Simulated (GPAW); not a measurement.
Runs of GPAW 26.7.0 on PtSe2 (Sudovikovite). The structure is trigonal, space group P-3m1 (No. 164). Conventional cell: a = 3.724 Å, b = 3.724 Å, c = 5.062 Å, α = 90.00°, β = 90.00°, γ = 120.00°. Pt (site symmetry -3m) is surrounded by 6 Se at 2.49 Å. Around Se (site symmetry 3m) lie 3 Pt at 2.49 Å. 

```csv
task,level,potentials or basis,spin,cell,k mesh,band path,band points,spin axis theta (degrees),spin axis phi (degrees),optimizer,gap on the mesh (eV),pressure (GPa),largest force (eV/Å)
band structure,C09-vdW,"GPAW PAW data sets (gpaw-data 1.2.1), pw","SOC, no magnetisation",as given,6 × 6 × 4,"GMKGALHA,LM,KH",80,90,0,-,-,-,(a)
band structure,PBEsol,"PAW data sets generated in the run's folder for this functional, pw",off,as given,8 × 8 × 5,"GMKGALHA,LM,KH",60,-,-,-,-,2.2,0.37
relaxation of cell and atoms,PW91,"PAW data sets generated in the run's folder for this functional, pw",off,relaxed to 20 GPa,6 × 6 × 4,-,-,-,-,BFGS,none,20.0,-
band structure,PBEsol,"PAW data sets generated in the run's folder for this functional, pw","SOC, no magnetisation",as given,8 × 8 × 5,"GMKGALHA,LM,KH",60,54.7,45,-,-,2.2,0.37
relaxation of cell and atoms,revPBE+D3(BJ),"the program's PAW data sets (release 1.2.1) made for this functional, pw",off,relaxed,6 × 6 × 4,-,-,-,-,LBFGS,none,0.2,0.03
band structure,PW91,"PAW data sets generated in the run's folder for this functional, pw","SOC, no magnetisation",as given,6 × 6 × 4,"GMKGALHA,LM,KH",80,0,0,-,-,7.4,0.64
band structure,rSCAN,"GPAW PAW data sets (gpaw-data 1.2.1), pw","SOC, no magnetisation",as given,6 × 6 × 4,"GMKGALHA,LM,KH",80,0,0,-,-,5.1,0.39
band structure,r4SCAN,"GPAW PAW data sets (gpaw-data 1.2.1), pw","SOC, no magnetisation",as given,6 × 6 × 4,"GMKGALHA,LM,KH",60,54.7,45,-,-,(b),0.28
```

Alike in all rows: cutoff (eV) 600; smearing fermi-dirac 0.05 eV.

Problem. Fill in the values left out.

Solution. (a) 0.77; (b) 3.7.

Caveats: spin-orbit coupling was added after a scalar SCF, so levels and gaps hold it while energy, forces, pressure and moments don't (some runs); this program's spin-orbit splittings come out too wide for heavy elements (some runs); the PAW data sets were made with another functional, which shifts forces and pressure a little (some runs); the real-space grid changes only in steps as the cell moves (some runs); spin-orbit coupling is left out, which moves the levels of the heavy elements (some runs); pairwise dispersion overbinds metals, which lowers pressure and volume (some runs).

A k mesh can miss the band edges, and rows without SOC leave out spin-orbit coupling on Pt, Se.

A gap of «none» marks a metal or a gap under the smearing width.

Runs at the PBE level aren't shown here.

Wall time of the runs with 3 atoms in the input: PW91 band structure, 32 s; C09-vdW band structure, 49 s; PBEsol band structure (2 runs), 1.7 min each; r4SCAN band structure, 2.1 min; rSCAN band structure, 2.3 min; revPBE+D3(BJ) cell relaxation, 2.4 min; PW91 cell relaxation, 2.7 min. They ran on one thread of various AMD EPYC and Arm Neoverse processors. Each time covers all that its run computed. The hosts were shared with other jobs.
